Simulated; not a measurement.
## Ac: single point with PBE

The system is Ac.

```xyz
1
Lattice="0.0531 2.6555 2.6555 2.6555 0.0531 2.6555 2.7086 2.7086 0.0000" Properties=species:S:1:pos:R:3 pbc="T T T"
Ac    0.0000    0.0000    0.0000
```

The cell isn't the ideal one: strained by +4 %.

* Program: an electronic-structure code
* Task: single point
* Functional: PBE
* Potentials or basis: built-in PAW earlier set
* Cutoff: 590 eV (not typed: the program's choice for these potentials)
* k mesh: 9 × 9 × 9
* Occupations: fermi-dirac, width 0.05 eV
* Spin: no spin polarisation

The pressure is 6.4 GPa. The band gap on the k mesh is none (metal or under the smearing width).

Stress tensor (GPa, compression positive):
```
 6.40 -1.25  0.00
-1.25  6.40  0.00
 0.00  0.00  6.27
```

Levels at points of the mesh, in eV from the Fermi level:
| k point | band 6 | band 7 | band 8 | band 9 | band 10 | band 11 | band 12 | band 13 | band 14 | band 15 |
| --- | --- | --- | --- | --- | --- | --- | --- | --- | --- | --- |
| (0.00, 0.00, 0.00) | -35.32 | -14.13 | -14.08 | -14.01 | -4.27 | 1.39 | 1.67 | 2.02 | 2.40 | 3.98 |

It took 4 s on 2 threads of Arm Neoverse V1 (shared host), peak memory 0.44 GiB.

Caveat: spin-orbit coupling is left out, which moves the levels of the heavy elements.
